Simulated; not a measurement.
# One atom moved over a plane in SnS2

The calculation used DFT PBE+D3(BJ), scalar-relativistic, plane waves, PAW. Cutoff 420 eV, Γ-centred 6×6×4 k-points, Gaussian smearing of 0.05 eV. The mesh is coarse. No spin polarisation. Energies are free energies at this smearing, counted from the undisturbed cell; pressure is positive in compression.

The undisturbed cell (as given, not relaxed at this level; it stands at 6.3 GPa):

```xyz
3
Lattice="3.5983 0.0000 0.0000 -1.7992 3.1162 0.0000 0.0000 0.0000 5.4940" Properties=species:S:1:pos:R:3 pbc="T T T"
Sn    0.0000    0.0000    0.0000
S     1.7992    1.0387    1.4499
S     0.0000    2.0775    4.0441
```

Atom 2 (S) is moved by p along (0.707, 0.707, 0.000) and q along (0.000, 0.000, 1.000) (Å), all else fixed. Points are written (p, q).

Energy above the undisturbed cell in eV/cell (a dash: not computed):

| p \ q | -0.600 | -0.300 | 0.000 | 0.300 | 0.600 |
| --- | --- | --- | --- | --- | --- |
| -0.600 | 8.67 | 3.75 | 1.29 | 0.80 | 1.24 |
| -0.300 | 3.62 | 1.30 | 0.28 | 0.42 | 1.13 |
| 0.000 | 2.39 | 0.68 | 0.00 | 0.31 | 1.10 |
| 0.300 | 3.26 | 1.13 | 0.21 | 0.40 | 1.12 |
| 0.600 | 5.41 | 2.23 | 0.72 | 0.63 | 1.19 |

Pressure in GPa:

```
 p \ q  -0.600  -0.300  0.000  0.300  0.600
-0.600    63.2    35.4   16.2    6.0    3.4
-0.300    37.0    20.4    8.4    2.0    1.2
 0.000    30.2    16.4    6.3    0.8    0.4
 0.300    34.9    19.3    7.9    1.8    1.1
 0.600    46.0    26.0   11.8    4.3    3.0
```

Gap on the k-mesh in eV:

```csv
p \ q,-0.600,-0.300,0.000,0.300,0.600
-0.600,0.93,1.01,0.74,0.00,0.00
-0.300,1.05,1.21,0.99,0.23,0.00
0.000,1.28,1.35,1.21,0.35,0.00
0.300,0.72,1.03,0.83,0.13,0.00
0.600,0.00,0.40,0.34,0.00,0.00
```

Where the gap reads zero the k-mesh, chosen for the insulator, is on the coarse side.

Cost: 25 runs of about 2.7 core-minutes in all, on Intel Xeon Platinum 8259CL (Skylake/Cascade Lake) (shared hosts).